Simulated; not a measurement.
## SrAuSi3

Method: r²SCAN, scalar-relativistic; no spin polarisation; PAW, 500 eV, Γ-centred 10×10×10 mesh, 0.05 eV Gaussian smearing; PAW files: the program's generated set soft_2.

```xyz
5
Lattice="-2.2060 2.2060 4.9835 2.2060 -2.2060 4.9835 2.2060 2.2060 -4.9835" Properties=species:S:1:pos:R:3 pbc="T T T"
Au    0.0000    0.0000    6.3078
Si    0.0000    0.0000    3.7875
Si    2.2060    0.0000    2.5473
Si    0.0000    2.2060    2.5473
Sr    0.0000    0.0000    9.9520
```

The chain of runs began from a structure of the Materials Project database, expanded in volume; all values here are this work's own. Such entries can be computed or ordered models and not known phases.

**Question.** Which orbitals carry the states at the Fermi level, and how many states are there?

**Answer.** Within 0.1 eV of it: Si 3p 75 %, Si 3s 15 % (shares among the projected shells). The density of states at the Fermi level is about 1.2 states/eV per cell, averaged over 0.3 eV.

Density of states (tetrahedra, averaged over 0.3 eV; states/eV per cell of 5 atoms; energy in eV from the Fermi level; projections on Löwdin-orthogonalised atomic orbitals, summed over sites):

```tsv
E	total	Si 3p	Au 5d	Si 3s	Au 6s	Sr 5s
-5.80	5.13	0.43	4.31	0.17	0.12	0.03
-5.50	2.68	0.53	1.81	0.18	0.09	0.03
-5.20	2.21	0.56	1.26	0.22	0.09	0.03
-4.90	2.31	0.67	1.15	0.29	0.13	0.02
-4.60	2.27	0.98	0.78	0.27	0.15	0.03
-4.30	1.92	0.99	0.49	0.25	0.10	0.04
-4.00	1.90	1.06	0.41	0.26	0.06	0.04
-3.70	1.96	1.29	0.32	0.18	0.05	0.04
-3.40	2.07	1.44	0.30	0.15	0.05	0.03
-3.10	2.01	1.35	0.30	0.18	0.05	0.02
-2.80	1.47	0.97	0.14	0.20	0.05	0.02
-2.50	1.96	1.33	0.17	0.23	0.05	0.03
-2.20	2.29	1.54	0.19	0.27	0.04	0.06
-1.90	2.53	1.66	0.19	0.36	0.04	0.04
-1.60	2.21	1.49	0.17	0.26	0.03	0.03
-1.30	1.84	1.24	0.13	0.20	0.03	0.03
-1.00	1.67	1.13	0.12	0.17	0.03	0.03
-0.70	1.49	1.02	0.10	0.14	0.02	0.03
-0.40	1.52	1.03	0.10	0.17	0.01	0.02
-0.10	1.35	0.87	0.08	0.17	0.02	0.02
0.20	0.98	0.62	0.05	0.13	0.02	0.01
0.50	0.84	0.50	0.03	0.11	0.02	0.01
0.80	0.90	0.50	0.04	0.12	0.03	0.01
1.10	1.71	0.84	0.10	0.29	0.09	0.04
1.40	1.95	0.84	0.10	0.31	0.18	0.06
1.70	2.38	0.98	0.11	0.37	0.20	0.09
2.00	2.97	1.28	0.11	0.42	0.16	0.10
2.30	2.62	1.23	0.08	0.22	0.06	0.07
2.60	3.71	1.62	0.11	0.30	0.12	0.18
2.90	3.13	1.30	0.08	0.27	0.09	0.13
3.20	3.24	1.34	0.07	0.30	0.09	0.12
3.50	3.14	1.31	0.06	0.25	0.08	0.12
3.80	2.92	1.16	0.05	0.18	0.07	0.10
4.10	3.04	0.94	0.05	0.16	0.10	0.16
4.40	3.01	0.88	0.04	0.14	0.10	0.16
4.70	3.12	0.74	0.03	0.12	0.07	0.15
5.00	3.26	0.81	0.03	0.10	0.06	0.13
```

The calculation's cell holds 41 valence electrons, an odd number. Without magnetic order each band takes two, so one stays part-filled and the crystal must be a metal.

Spin–orbit coupling, which matters for such heavy elements, is left out. Spin polarisation wasn't tried.

The r2SCAN single point behind this (5 atoms in its input) took 29 s of wall time on 4 threads of AMD EPYC 9R45 (Zen 5), with a peak memory of 1.4 GiB. Command: `dft run input.yaml --threads 4 --pin off --max-ram 7168MiB --backend cpu --events-out ev --progress --plain --runs-dir out`. The host was shared, so the time is rough. The program was a development build.
